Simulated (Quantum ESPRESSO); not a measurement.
# ZrS (Fm-3m) in Quantum ESPRESSO: notebook

Runs on ZrS. Level: PBE. Tasks: single point, equation of state.

Everything below comes from runs of Quantum ESPRESSO 7.5. Logs are shortened: lines on timing, memory, paths and dates and some standing lists are left out, and cuts for length are marked.

## 1. Starting point

Symmetry: Fm-3m, No. 225, cubic system. The conventional cell has a = 5.250 Å, b = 5.250 Å, c = 5.250 Å, α = 90.00°, β = 90.00°, γ = 90.00°. Around Zr (site symmetry m-3m) lie 6 S at 2.62 Å. Around S (site symmetry m-3m) lie 6 Zr at 2.62 Å.

## 2. Single point, PBE, spin-orbit coupling, no magnetisation, 17.00 Å³/atom

pw.in reads:

```
&CONTROL
  calculation = 'scf'
  prefix = 'pwscf'
  outdir = './tmp'
  pseudo_dir = './pseudo'
  tprnfor = .true.
  tstress = .true.
  disk_io = 'nowf'
/
&SYSTEM
  ibrav = 0
  nat = 2
  ntyp = 2
  ecutwfc = 66
  nbnd = 30
  occupations = 'smearing'
  smearing = 'fd'
  degauss = 0.00367493
  noncolin = .true.
  lspinorb = .true.
/
&ELECTRONS
  conv_thr = 4d-10
  electron_maxstep = 120
  mixing_beta = 0.5
/
ATOMIC_SPECIES
Zr    91.2240 Zr.upf
S     32.0600 S.upf
CELL_PARAMETERS angstrom
   0.0000000000    2.5714135354    2.5714135354
   2.5714135354    0.0000000000    2.5714135354
   2.5714135354    2.5714135354    0.0000000000
ATOMIC_POSITIONS crystal
Zr     0.0000000000    0.0000000000    0.0000000000
S      0.5000000000    0.5000000000    0.5000000000
K_POINTS automatic
9 9 9 0 0 0
```

Potentials or basis: PseudoDojo 0.4 FR PBE standard.

Started as:

```console
$ OMP_NUM_THREADS=1 pw.x -in pw.in > pw.out
```

pw.out:

```text
This program is part of the open-source Quantum ESPRESSO suite
     for quantum simulation of materials; please cite
         "P. Giannozzi et al., J. Phys.:Condens. Matter 21 395502 (2009);
         "P. Giannozzi et al., J. Phys.:Condens. Matter 29 465901 (2017);
         "P. Giannozzi et al., J. Chem. Phys. 152 154105 (2020);
     in publications or presentations arising from this work. More details at

     Message from routine setup:
     using ibrav=0 with symmetry is DISCOURAGED, use correct ibrav instead

     G-vector sticks info
     --------------------
     sticks:   dense  smooth     PW     G-vecs:    dense   smooth      PW
     Sum         847     847    253                16529    16529    2733

     Using Slab Decomposition

     bravais-lattice index     =            0
     lattice parameter (alat)  =       6.8720  a.u.
     unit-cell volume          =     229.4787 (a.u.)^3
     number of atoms/cell      =            2
     number of atomic types    =            2
     number of electrons       =        18.00
     number of Kohn-Sham states=           30
     kinetic-energy cutoff     =      66.0000  Ry
     charge density cutoff     =     264.0000  Ry
     scf convergence threshold =      4.0E-10
     mixing beta               =       0.5000
     number of iterations used =            8  plain     mixing
     Exchange-correlation= PBE
                           (   1   4   3   4   0   0   0)
     Non magnetic calculation with spin-orbit

     celldm(1)=   6.872042  celldm(2)=   0.000000  celldm(3)=   0.000000
     celldm(4)=   0.000000  celldm(5)=   0.000000  celldm(6)=   0.000000

     crystal axes: (cart. coord. in units of alat)
               a(1) = (   0.000000   0.707107   0.707107 )
               a(2) = (   0.707107   0.000000   0.707107 )
               a(3) = (   0.707107   0.707107   0.000000 )

     reciprocal axes: (cart. coord. in units 2 pi/alat)
               b(1) = ( -0.707107  0.707107  0.707107 )
               b(2) = (  0.707107 -0.707107  0.707107 )
               b(3) = (  0.707107  0.707107 -0.707107 )

     PseudoPot. # 1 for Zr read from file:
     Zr.upf
     Pseudo is Norm-conserving + core correction, Zval = 12.0
     Generated using ONCVPSP code by D. R. Hamann
     Using radial grid of 1622 points, 10 beta functions with:
                l(1) =   0
                l(2) =   0
                l(3) =   1
                l(4) =   1
                l(5) =   1
                l(6) =   1
                l(7) =   2
                l(8) =   2
                l(9) =   2
               l(10) =   2

     PseudoPot. # 2 for S  read from file:
     S.upf
     Pseudo is Norm-conserving + core correction, Zval =  6.0
     Generated using ONCVPSP code by D. R. Hamann
     Using radial grid of 1146 points, 10 beta functions with:
                l(1) =   0
                l(2) =   0
                l(3) =   1
                l(4) =   1
                l(5) =   1
                l(6) =   1
                l(7) =   2
                l(8) =   2
                l(9) =   2
               l(10) =   2

     atomic species   valence    mass     pseudopotential
     Zr               12.00    91.22400     Zr( 1.00)
     S                 6.00    32.06000     S ( 1.00)

     48 Sym. Ops., with inversion, found

   Cartesian axes

     site n.     atom                  positions (alat units)
         1        Zr     tau(   1) = (   0.0000000   0.0000000   0.0000000  )
         2        S      tau(   2) = (   0.7071068   0.7071068   0.7071068  )

     number of k points=    35  Fermi-Dirac smearing, width (Ry)=  0.0037
                       cart. coord. in units 2pi/alat
        k(    1) = (   0.0000000   0.0000000   0.0000000), wk =   0.0013717
        k(    2) = (   0.0785674   0.0785674  -0.0785674), wk =   0.0109739
        k(    3) = (   0.1571348   0.1571348  -0.1571348), wk =   0.0109739
        k(    4) = (   0.2357023   0.2357023  -0.2357023), wk =   0.0109739
        k(    5) = (   0.3142697   0.3142697  -0.3142697), wk =   0.0109739
        k(    6) = (   0.1571348   0.0000000  -0.0000000), wk =   0.0082305
[... 27 lines left out ...]
        k(   34) = (  -0.0000000  -0.4714045   0.6285394), wk =   0.0329218
        k(   35) = (  -0.0785674  -0.3928371   0.7071068), wk =   0.0329218

     Dense  grid:    16529 G-vectors     FFT dimensions: (  36,  36,  36)

     Initial potential from superposition of free atoms

     starting charge      17.9976, renormalised to      18.0000
     Starting wfcs are   28 randomized atomic wfcs +    2 random wfcs

     Self-consistent Calculation

     iteration #  1     ecut=    66.00 Ry     beta= 0.50
     Davidson diagonalization with overlap
     ethr =  1.00E-02,  avg # of iterations =  4.6

     Threshold (ethr) on eigenvalues was too large:
     Diagonalizing with lowered threshold

     Davidson diagonalization with overlap
     ethr =  1.74E-04,  avg # of iterations =  4.2

     total energy              =    -123.50348383 Ry
     estimated scf accuracy    <       0.03833889 Ry

     iteration #  2     ecut=    66.00 Ry     beta= 0.50
     Davidson diagonalization with overlap
     ethr =  2.13E-04,  avg # of iterations =  2.3

     total energy              =    -123.51374533 Ry
     estimated scf accuracy    <       0.00452085 Ry

     iteration #  3     ecut=    66.00 Ry     beta= 0.50
     Davidson diagonalization with overlap
     ethr =  2.51E-05,  avg # of iterations =  2.7

     total energy              =    -123.51447592 Ry
     estimated scf accuracy    <       0.00044411 Ry

     iteration #  4     ecut=    66.00 Ry     beta= 0.50
     Davidson diagonalization with overlap
     ethr =  2.47E-06,  avg # of iterations =  4.7

     total energy              =    -123.51449183 Ry
     estimated scf accuracy    <       0.00002284 Ry

     iteration #  5     ecut=    66.00 Ry     beta= 0.50
     Davidson diagonalization with overlap
     ethr =  1.27E-07,  avg # of iterations =  2.1

     total energy              =    -123.51449571 Ry
     estimated scf accuracy    <       0.00000068 Ry

     iteration #  6     ecut=    66.00 Ry     beta= 0.50
     Davidson diagonalization with overlap
     ethr =  3.76E-09,  avg # of iterations =  3.7

     total energy              =    -123.51449607 Ry
     estimated scf accuracy    <       0.00000049 Ry

     iteration #  7     ecut=    66.00 Ry     beta= 0.50
     Davidson diagonalization with overlap
     ethr =  2.73E-09,  avg # of iterations =  1.8

     total energy              =    -123.51449611 Ry
     estimated scf accuracy    <       0.00000003 Ry

     iteration #  8     ecut=    66.00 Ry     beta= 0.50
     Davidson diagonalization with overlap
     ethr =  1.90E-10,  avg # of iterations =  3.1

     total energy              =    -123.51449612 Ry
     estimated scf accuracy    <          5.7E-10 Ry

     iteration #  9     ecut=    66.00 Ry     beta= 0.50
     Davidson diagonalization with overlap
     ethr =  3.15E-12,  avg # of iterations =  4.2

     End of self-consistent calculation

          k = 0.0000 0.0000 0.0000 (  2085 PWs)   bands (ev):

   -34.1302 -34.1302 -13.3101 -13.3101 -11.5494 -11.5494 -11.5494 -11.5494
    -0.4192  -0.4192  12.0790  12.0790  12.2226  12.2226  12.2226  12.2226
    14.2295  14.2295  14.2295  14.2295  14.2876  14.2876  14.9868  14.9868
    14.9868  14.9868  18.1201  18.1201  23.0045  23.0045

          k = 0.0786 0.0786-0.0786 (  2073 PWs)   bands (ev):

   -34.1261 -34.1261 -13.3281 -13.3281 -11.5906 -11.5906 -11.5541 -11.5541
    -0.2428  -0.2428  11.2616  11.2616  11.5327  11.5327  11.5892  11.5892
    14.5235  14.5235  14.5256  14.5256  14.6133  14.6133  15.8363  15.8363
    15.8437  15.8437  18.8126  18.8126  23.5493  23.5493

          k = 0.1571 0.1571-0.1571 (  2073 PWs)   bands (ev):

   -34.1156 -34.1156 -13.3756 -13.3756 -11.6897 -11.6897 -11.5659 -11.5659
     0.2295   0.2295   9.7288   9.7288  10.6041  10.6041  10.6461  10.6461
    15.0793  15.0793  15.2167  15.2167  15.2293  15.2293  17.5760  17.5760
    17.5985  17.5985  20.1555  20.1555  24.1793  24.1793

          k = 0.2357 0.2357-0.2357 (  2090 PWs)   bands (ev):

   -34.1037 -34.1037 -13.4326 -13.4326 -11.7933 -11.7933 -11.5794 -11.5794
     0.8326   0.8326   8.3581   8.3581   9.9057   9.9057   9.9378   9.9378
    15.8158  15.8158  16.2155  16.2155  16.2220  16.2220  19.5310  19.5310
    19.5657  19.5657  20.1137  20.1137  23.9005  23.9014

          k = 0.3143 0.3143-0.3143 (  2066 PWs)   bands (ev):

   -34.0958 -34.0958 -13.4715 -13.4715 -11.8560 -11.8560 -11.5881 -11.5881
     1.2890   1.2890   7.5203   7.5203   9.5419   9.5419   9.5697   9.5697
    16.9663  16.9663  17.1671  17.1671  17.1884  17.1884  18.5364  18.5364
    21.2005  21.2005  21.2585  21.2585  22.2505  22.2506

          k = 0.1571 0.0000-0.0000 (  2065 PWs)   bands (ev):

   -34.1247 -34.1247 -13.3336 -13.3336 -11.5928 -11.5928 -11.5666 -11.5666
    -0.1964  -0.1964  10.6619  10.6619  11.7324  11.7324  11.8268  11.8268
    13.8852  13.8852  15.0820  15.0820  15.0929  15.0929  15.1501  15.1501
    16.2743  16.2743  19.2387  19.2387  23.7451  23.7451

          k = 0.2357 0.0786-0.0786 (  2062 PWs)   bands (ev):

   -34.1164 -34.1164 -13.3699 -13.3699 -11.6673 -11.6673 -11.5797 -11.5797
     0.1414   0.1414   9.6524   9.6524  10.9860  10.9860  11.1759  11.1759
    13.9920  13.9920  15.4670  15.4670  15.7801  15.7801  16.3967  16.3967
    17.4662  17.4662  20.6432  20.6432  24.4538  24.4538

          k = 0.3143 0.1571-0.1571 (  2066 PWs)   bands (ev):

   -34.1049 -34.1049 -13.4218 -13.4218 -11.7656 -11.7656 -11.5948 -11.5948
     0.6488   0.6488   8.6709   8.6709  10.0681  10.0681  10.3964  10.3964
    14.6088  14.6088  16.4017  16.4017  16.5689  16.5689  18.0140  18.0140
    19.1554  19.1554  21.1046  21.1046  24.1733  24.1733

          k = 0.3928 0.2357-0.2357 (  2083 PWs)   bands (ev):

   -34.0957 -34.0957 -13.4652 -13.4652 -11.8389 -11.8389 -11.6074 -11.6074
     1.1124   1.1124   7.8857   7.8857   9.5885   9.5885   9.8307   9.8307
    15.5830  15.5830  17.3158  17.3158  17.5155  17.5155  19.0727  19.0727
    19.5768  19.5768  21.6160  21.6160  22.5728  22.5728

          k =-0.2357-0.3928 0.3928 (  2080 PWs)   bands (ev):

   -34.0931 -34.0931 -13.4779 -13.4779 -11.8593 -11.8593 -11.6110 -11.6110
     1.2693   1.2693   7.6280   7.6280   9.5550   9.5550   9.5848   9.5848
    16.6332  16.6332  17.1935  17.1935  17.3831  17.3831  18.8623  18.8623
    20.4967  20.4967  21.1591  21.1591  22.7032  22.7036

          k =-0.1571-0.3143 0.3143 (  2076 PWs)   bands (ev):
[... 127 lines left out ...]
   -34.0938 -34.0938 -13.4586 -13.4586 -11.7979 -11.7979 -11.6623 -11.6623
     0.6795   0.6795   8.6760   8.6760  10.3890  10.3890  10.5407  10.5407
    13.5895  13.5895  16.6082  16.6082  17.8857  17.8857  17.9757  17.9757
    19.2829  19.2829  21.4905  21.4905  22.8983  22.8983

          k =-0.1571-0.4714 0.6285 (  2084 PWs)   bands (ev):

   -34.0877 -34.0877 -13.4816 -13.4816 -11.8268 -11.8268 -11.6912 -11.6912
     0.8458   0.8458   8.7595   8.7595   9.7810   9.7810  10.1593  10.1593
    14.4145  14.4145  17.3318  17.3318  17.6398  17.6398  18.1970  18.1970
    19.5576  19.5576  21.3742  21.3742  22.8952  22.8952

          k =-0.0786-0.3928 0.5500 (  2082 PWs)   bands (ev):

   -34.0863 -34.0863 -13.4876 -13.4876 -11.8353 -11.8353 -11.6993 -11.6993
     0.9606   0.9606   8.6368   8.6368   9.6165   9.6165   9.8792   9.8792
    15.5492  15.5492  16.3841  16.3841  17.9241  17.9241  18.4967  18.4967
    19.1971  19.1971  22.0519  22.0519  23.5931  23.5932

          k =-0.0000-0.3143 0.4714 (  2087 PWs)   bands (ev):

   -34.0902 -34.0902 -13.4750 -13.4750 -11.8263 -11.8263 -11.6740 -11.6740
     0.9622   0.9622   8.4035   8.4035   9.7592   9.7592   9.8958   9.8958
    15.5011  15.5011  16.9099  16.9099  17.4629  17.4629  17.6598  17.6598
    20.2407  20.2407  21.7933  21.7933  23.3762  23.3763

          k =-0.0786-0.5500 0.7071 (  2090 PWs)   bands (ev):

   -34.0848 -34.0848 -13.4882 -13.4882 -11.8276 -11.8276 -11.7072 -11.7072
     0.6325   0.6325   9.2461   9.2461  10.3491  10.3491  10.4576  10.4576
    13.3270  13.3270  16.9460  16.9460  17.8497  17.8497  18.3160  18.3160
    19.1044  19.1044  20.3338  20.3338  23.7891  23.7891

          k =-0.0000-0.4714 0.6285 (  2091 PWs)   bands (ev):

   -34.0839 -34.0839 -13.4921 -13.4921 -11.8246 -11.8246 -11.7261 -11.7261
     0.7739   0.7739   9.4502   9.4502   9.5009   9.5009  10.1614  10.1614
    14.2959  14.2959  17.1942  17.1942  17.7728  17.7728  18.2475  18.2475
    18.5504  18.5504  21.8009  21.8009  23.6357  23.6357

          k =-0.0786-0.3928 0.7071 (  2098 PWs)   bands (ev):

   -34.0843 -34.0843 -13.4911 -13.4911 -11.8173 -11.8173 -11.7336 -11.7336
     0.8497   0.8497   9.1383   9.1383   9.7220   9.7220   9.8032   9.8032
    15.2852  15.2852  16.2937  16.2937  17.7157  17.7157  18.2881  18.2881
    18.6953  18.6953  23.0519  23.0519  23.8278  23.8278

     the Fermi energy is    15.6805 ev

!    total energy              =    -123.51449612 Ry
     estimated scf accuracy    <          9.7E-11 Ry
     smearing contrib. (-TS)   =      -0.00079029 Ry
     internal energy E=F+TS    =    -123.51370583 Ry

     The total energy is F=E-TS. E is the sum of the following terms:
     one-electron contribution =     -10.68098886 Ry
     hartree contribution      =      14.91018858 Ry
     xc contribution           =     -26.67862557 Ry
     ewald contribution        =    -101.06427997 Ry

     convergence has been achieved in   9 iterations

     Forces acting on atoms (cartesian axes, Ry/au):

     atom    1 type  1   force =     0.00000000    0.00000000   -0.00000000
     atom    2 type  2   force =    -0.00000000   -0.00000000    0.00000000

     Total force =     0.000000     Total SCF correction =     0.000000

     Computing stress (Cartesian axis) and pressure

          total   stress  (Ry/bohr**3)                   (kbar)     P=       75.45
   0.00051288   0.00000000   0.00000000           75.45        0.00        0.00
   0.00000000   0.00051288   0.00000000            0.00       75.45        0.00
   0.00000000   0.00000000   0.00051288            0.00        0.00       75.45

=------------------------------------------------------------------------------=
   JOB DONE.
=------------------------------------------------------------------------------=
```

It took 2.3 min on 1 thread of Arm Neoverse N1, shared host; peak memory 0.14 GiB.

What came out:

```yaml
Free_energy: -1680.5003 eV
Pressure: 7.5 GPa
Band_gap_on_the_k_mesh: none (metal or under the smearing width)
```

## 3. Single point, PBE, spin-orbit coupling, no magnetisation, 17.36 Å³/atom

pw.in, as its differences from that of step 2:

```diff
@@ -30,5 +30,5 @@
 CELL_PARAMETERS angstrom
-   0.0000000000    2.5714135354    2.5714135354
-   2.5714135354    0.0000000000    2.5714135354
-   2.5714135354    2.5714135354    0.0000000000
+   0.0000000000    2.5895226780    2.5895226780
+   2.5895226780    0.0000000000    2.5895226780
+   2.5895226780    2.5895226780    0.0000000000
 ATOMIC_POSITIONS crystal
```

Potentials or basis: PseudoDojo 0.4 FR PBE standard.

Started as:

```console
$ OMP_NUM_THREADS=1 pw.x -in pw.in > pw.out
```

Wall time 2.3 min (1 thread of Arm Neoverse N1, shared host); peak memory 0.14 GiB.

The run converged. Its results:

| Item | Value |
| --- | --- |
| Free energy | -1680.5268 eV |
| Pressure | 4.2 GPa |
| Band gap on the k mesh | none (metal or under the smearing width) |

## 4. Single point, PBE, spin-orbit coupling, no magnetisation, 17.73 Å³/atom

pw.in, as its differences from that of step 3:

```diff
@@ -30,5 +30,5 @@
 CELL_PARAMETERS angstrom
-   0.0000000000    2.5895226780    2.5895226780
-   2.5895226780    0.0000000000    2.5895226780
-   2.5895226780    2.5895226780    0.0000000000
+   0.0000000000    2.6073820195    2.6073820195
+   2.6073820195    0.0000000000    2.6073820195
+   2.6073820195    2.6073820195    0.0000000000
 ATOMIC_POSITIONS crystal
```

Started as:

```console
$ OMP_NUM_THREADS=1 pw.x -in pw.in > pw.out
```

Run time: 2.7 min. Hardware: 1 thread of Arm Neoverse N1, shared host; peak memory 0.15 GiB.

The run converged. Its results:

```yaml
Free_energy: -1680.5389 eV
Pressure: 1.2 GPa
Band_gap_on_the_k_mesh: none (metal or under the smearing width)
```

## 5. Single point, PBE, spin-orbit coupling, no magnetisation, 18.09 Å³/atom

pw.in, as its differences from that of step 4:

```diff
@@ -30,5 +30,5 @@
 CELL_PARAMETERS angstrom
-   0.0000000000    2.6073820195    2.6073820195
-   2.6073820195    0.0000000000    2.6073820195
-   2.6073820195    2.6073820195    0.0000000000
+   0.0000000000    2.6250000000    2.6250000000
+   2.6250000000    0.0000000000    2.6250000000
+   2.6250000000    2.6250000000    0.0000000000
 ATOMIC_POSITIONS crystal
```

Started as:

```console
$ OMP_NUM_THREADS=1 pw.x -in pw.in > pw.out
```

Run time: 2.7 min. Hardware: 1 thread of Arm Neoverse N1, shared host; peak memory 0.15 GiB.

It converged, with:

```
Free energy            : -1680.5383 eV
Pressure               : -1.5 GPa
Band gap on the k mesh : none (metal or under the smearing width)
```

## 6. Single point, PBE, spin-orbit coupling, no magnetisation, 18.45 Å³/atom

pw.in, as its differences from that of step 5:

```diff
@@ -30,5 +30,5 @@
 CELL_PARAMETERS angstrom
-   0.0000000000    2.6250000000    2.6250000000
-   2.6250000000    0.0000000000    2.6250000000
-   2.6250000000    2.6250000000    0.0000000000
+   0.0000000000    2.6423846126    2.6423846126
+   2.6423846126    0.0000000000    2.6423846126
+   2.6423846126    2.6423846126    0.0000000000
 ATOMIC_POSITIONS crystal
```

Potentials or basis: PseudoDojo 0.4 FR PBE standard.

Started as:

```console
$ OMP_NUM_THREADS=1 pw.x -in pw.in > pw.out
```

Run time: 2.7 min. Hardware: 1 thread of Arm Neoverse N1, shared host; peak memory 0.15 GiB.

It converged, with:

```
Free energy            : -1680.5262 eV
Pressure               : -3.9 GPa
Band gap on the k mesh : none (metal or under the smearing width)
```

## 7. Single point, PBE, spin-orbit coupling, no magnetisation, 18.81 Å³/atom

pw.in, as its differences from that of step 6:

```diff
@@ -30,5 +30,5 @@
 CELL_PARAMETERS angstrom
-   0.0000000000    2.6423846126    2.6423846126
-   2.6423846126    0.0000000000    2.6423846126
-   2.6423846126    2.6423846126    0.0000000000
+   0.0000000000    2.6595434350    2.6595434350
+   2.6595434350    0.0000000000    2.6595434350
+   2.6595434350    2.6595434350    0.0000000000
 ATOMIC_POSITIONS crystal
```

Started as:

```console
$ OMP_NUM_THREADS=1 pw.x -in pw.in > pw.out
```

Wall time 2.8 min (1 thread of Arm Neoverse N1, shared host); peak memory 0.15 GiB.

The run converged. Its results:

| Property | Result |
| --- | --- |
| Free energy | -1680.5039 eV |
| Pressure | -6.0 GPa |
| Band gap on the k mesh | none (metal or under the smearing width) |

## 8. Single point, PBE, spin-orbit coupling, no magnetisation, 19.17 Å³/atom

pw.in, as its differences from that of step 7:

```diff
@@ -30,5 +30,5 @@
 CELL_PARAMETERS angstrom
-   0.0000000000    2.6595434350    2.6595434350
-   2.6595434350    0.0000000000    2.6595434350
-   2.6595434350    2.6595434350    0.0000000000
+   0.0000000000    2.6764836589    2.6764836589
+   2.6764836589    0.0000000000    2.6764836589
+   2.6764836589    2.6764836589    0.0000000000
 ATOMIC_POSITIONS crystal
```

Started as:

```console
$ OMP_NUM_THREADS=1 pw.x -in pw.in > pw.out
```

It took 2.8 min on 1 thread of Arm Neoverse N1, shared host; peak memory 0.16 GiB.

It converged, with:

```
Free energy            : -1680.4724 eV
Pressure               : -7.9 GPa
Band gap on the k mesh : none (metal or under the smearing width)
```

## 9. Equation of state, PBE, spin-orbit coupling, no magnetisation

Potentials or basis: PseudoDojo 0.4 FR PBE standard.

No new run: the results of the series are fitted here.

What came out:

| Property | Result |
| --- | --- |
| Equilibrium volume | 17.89 Å³/atom |
| Bulk modulus | 133 GPa |
| Pressure derivative of the bulk modulus | 4.5 |

Energy against volume, from the lowest point:
```csv
volume (Å³/atom),energy (meV/atom)
17.003,19.31
17.364,6.08
17.726,0.00
18.088,0.32
18.450,6.37
18.811,17.54
19.173,33.28
```
